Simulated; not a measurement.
LaPtGe

The computed numbers are results of PBE, scalar-relativistic (no spin polarisation) in a plane-wave PAW code at 420 eV, 10×10×10 k-mesh, Gaussian smearing of 0.05 eV; PAW files: the program's generated set soft_2.

```
Ge La Pt
1.0
    -2.15097    2.15097    7.57661
     2.15097   -2.15097    7.57661
     2.15097    2.15097   -7.57661
Ge La Pt
2 2 2
Direct
  0.66936 0.16936 0.50000
  0.91936 0.91936 0.00000
  0.24942 0.74942 0.50000
  0.49942 0.49942 0.00000
  0.83521 0.33521 0.50000
  0.08521 0.08521 0.00000
```

The chain of runs began from a structure of the Materials Project database, expanded in volume; all values here are this work's own. Such entries can be computed or ordered models and not known phases.

The cell has space group I4_1md (read at 0.01 Å). In it the stress is -0.03, -0.03, -0.04, 0.00, 0.00, 0.00 GPa and the largest force component 0.004 eV/Å. Each change below starts from this cell, without further relaxation. Stress is in GPa, positive in compression, in the order xx, yy, zz, yz, xz, xy; energies are counted from the cell above and are free energies with the smearing's entropy, which match forces and stress in a metal.

Q: What happens when atom 6 (Pt) is moved by 0.05 Å along z?

A: The energy changes by 10.3 meV per cell, and the force on it along the shift is -0.407 eV/Å (−F/u = 8.14 eV/Å²). Stress: -0.01, 0.57, -0.47, 0.00, 0.00, 0.00.
| atom | Fx (eV/Å) | Fy | Fz |
| --- | --- | --- | --- |
| Ge1 | 0.000 | 0.000 | 0.137 |
| Ge2 | 0.000 | 0.000 | 0.209 |
| La3 | 0.000 | 0.000 | 0.058 |
| La4 | 0.000 | 0.000 | -0.007 |
| Pt5 | 0.000 | 0.000 | 0.010 |
| Pt6 | 0.000 | 0.000 | -0.407 |
In a harmonic crystal the energy would rise by −½F·u = ½ × 8.14 × 0.05² eV = 10.2 meV, which matches.

Q: One atom was moved along a Cartesian axis, and these forces appeared. Which atom, and about how far?
| atom | Fx (eV/Å) | Fy | Fz |
| --- | --- | --- | --- |
| Ge1 | 0.000 | -0.006 | 0.004 |
| Ge2 | 0.000 | -0.136 | 0.000 |
| La3 | 0.000 | 0.043 | -0.005 |
| La4 | 0.000 | 0.081 | -0.001 |
| Pt5 | 0.000 | 0.010 | 0.001 |
| Pt6 | 0.000 | 0.008 | 0.002 |

A: Atom 2 (Ge) is moved by 0.05 Å along y; the energy changes by 3.4 meV per cell.

Q: A single strain component, atoms carried along, gave the stress -0.03, -0.03, -0.03, 0.00, 0.00, 0.30. Which component, and about how large?

A: An engineering strain of -1 % in xy; the energy changes by 1.3 meV per cell.

Q: A single strain component, atoms carried along, gave the stress 0.01, -0.02, -0.02, 0.00, 0.70, 0.00. Which component, and about how large?

A: An engineering strain of -2 % in xz; the energy changes by 6.1 meV per cell.

Q: All atoms and the cell are disturbed at random:
```xyz
6
Lattice="-2.1643 2.1071 7.4133 2.1536 -2.2097 7.4394 2.1485 2.1940 -7.4424" Properties=species:S:1:pos:R:3 pbc="T T T"
Ge   -0.0338    2.1749    2.4964
Ge   -0.0051   -0.1328   13.6909
La    2.1475   -0.0844    3.6492
La   -0.0143   -0.0772    7.4336
Pt   -0.0219    2.1770    4.9823
Pt    0.0388    0.0039    1.2541
```
Give the energy change, the stress and the forces.

A: 84.2 meV per cell; stress 1.55, 1.71, 4.42, 0.23, -0.17, 0.26 GPa.
| atom | Fx (eV/Å) | Fy | Fz |
| --- | --- | --- | --- |
| Ge1 | 0.047 | -0.332 | -0.022 |
| Ge2 | -0.128 | -0.009 | -0.734 |
| La3 | 0.013 | 0.329 | 0.281 |
| La4 | 0.056 | 0.078 | -0.154 |
| Pt5 | 0.123 | -0.165 | 0.128 |
| Pt6 | -0.112 | 0.099 | 0.501 |

Q: All atoms and the cell are disturbed at random:
```xyz
6
Lattice="-2.0804 2.1100 7.5867 2.2127 -2.1552 7.6371 2.0818 2.1565 -7.5995" Properties=species:S:1:pos:R:3 pbc="T T T"
Ge    0.0293    2.2179    2.6183
Ge    0.2318   -0.0375   13.9370
La    2.2263   -0.0179    3.8718
La    0.0168   -0.0687    7.6049
Pt   -0.0080    2.0690    4.9464
Pt   -0.0488    0.0023    1.4029
```
Give the energy change, the stress and the forces.

A: 433.6 meV per cell; stress 0.86, 2.65, 3.46, -0.81, -1.80, -0.11 GPa.
| atom | Fx (eV/Å) | Fy | Fz |
| --- | --- | --- | --- |
| Ge1 | 0.081 | -0.951 | -1.318 |
| Ge2 | -1.688 | -0.096 | 0.861 |
| La3 | -0.401 | 0.250 | -0.104 |
| La4 | 0.407 | 0.041 | 0.049 |
| Pt5 | 1.396 | 0.073 | 1.488 |
| Pt6 | 0.205 | 0.683 | -0.977 |

No spin–orbit coupling, a notable omission for heavy elements.

The responses reflect the three-connected Pt-Ge network of this ordered ThSi₂-type structure. For the same 0.05 Å shift, Pt6 moved along z feels -0.407 eV/Å, while Ge2 moved along y feels only -0.136 eV/Å. The Pt shift lies in the plane of its three Ge neighbours: it stretches the bond along z and shortens the two inclined ones, which explains the tension in zz, the compression in yy and the nearly unchanged xx. The Ge shift is perpendicular to that atom's own bonding plane, so Pt-Ge lengths change only to second order. Its reaction force falls mainly on La, which suggests that the La-Ge contacts supply much of the weak restoring force. The contrast is therefore probably one of direction more than of element, with covalent Pt 5d-Ge 4p bonding stiff against stretching and soft against out-of-plane bending. The shear responses are upper bounds on the relaxed stiffness, since internal relaxation in a polar structure like this can only lower them.

Run times: 7 timed runs behind this (PBE single point; inputs of 6 atoms) needed 18 to 68 s of wall time each (median 29 s), on 4 threads of Intel Xeon 6975P-C (Granite Rapids). Launch command: `dft run input.yaml --threads 4 --pin off --max-ram 7168MiB --backend cpu --events-out ev --progress --plain --runs-dir out`. The hosts were shared with other jobs. The program was a development build.
